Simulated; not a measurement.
## Notes on a calculation: C (diamond)

**What was measured.** A measured cell of cubic C (space group Fd-3m) at 293 K, from the Crystallography Open Database (2023, doi:10.1107/S1600576723002819), has a = 3.567 Å and 5.67 Å³/atom.

The computed numbers are results of PBE, scalar-relativistic (no spin polarisation) in a plane-wave PAW code at 420 eV, 20×20×20 k-mesh, Gaussian smearing of 0.05 eV. The datasets are the program's generated set soft_2.

The start, 1 % under the database's volume:

```
CELL_PARAMETERS angstrom
0.00000 1.77500 1.77500
1.77500 0.00000 1.77500
1.77500 1.77500 0.00000
ATOMIC_POSITIONS crystal
C 0.75000 0.75000 0.75000
C 0.50000 0.50000 0.50000
```

The first steps of the search for zero pressure:

```
run  level    k-mesh        kind  V (Å³/atom)  P (GPa)  gap on the mesh (eV)
  1    PBE  20×20×20  fixed cell         5.59      8.1                  4.17
```

At which volume does PBE reach zero pressure?

About 5.7 Å³/atom, about 2 % over the start.

The steps that followed:

```
run  level    k-mesh        kind  V (Å³/atom)  P (GPa)  E − E(final) (meV/atom)  gap on the mesh (eV)
  2    PBE  20×20×20  fixed cell         5.90    -14.1                      9.1                  4.06
  3    PBE  20×20×20  fixed cell         5.69      0.1                      0.0                  4.13
```

The cell is relaxed to zero pressure at this level.

The final structure (symmetry read at 0.01 Å). Symmetry: Fd-3m, No. 227, cubic system. Conventional cell: a = 3.571 Å, b = 3.571 Å, c = 3.571 Å, α = 90.00°, β = 90.00°, γ = 90.00°. Around C (site symmetry -43m) lie 4 C at 1.55 Å. (Shells end 15 % past the nearest neighbour.)

At the final geometry the gap, band path included, is 4.13 eV. 

**What lies behind the numbers.**

Within 0.6 eV of the edges the projected states are 100 % C 2p at the top of the valence band and 56 % C 2p at the bottom of the conduction band. 

**Comparison.** The computed cell (3.571 Å, 5.69 Å³/atom) differs from the database's by +0.4 % in volume, about +0.1 % in length. Agreement this close is partly luck: the calculation is for a static lattice, the crystal has zero-point motion and thermal expansion.

Semilocal functionals underestimate band gaps, commonly by a third or more.

Time and hardware: 4 timed runs behind this (PBE single point; inputs of 2 atoms) needed 0.75 to 11 s of wall time each, on 2 threads (processor not recorded). The program was a development build.
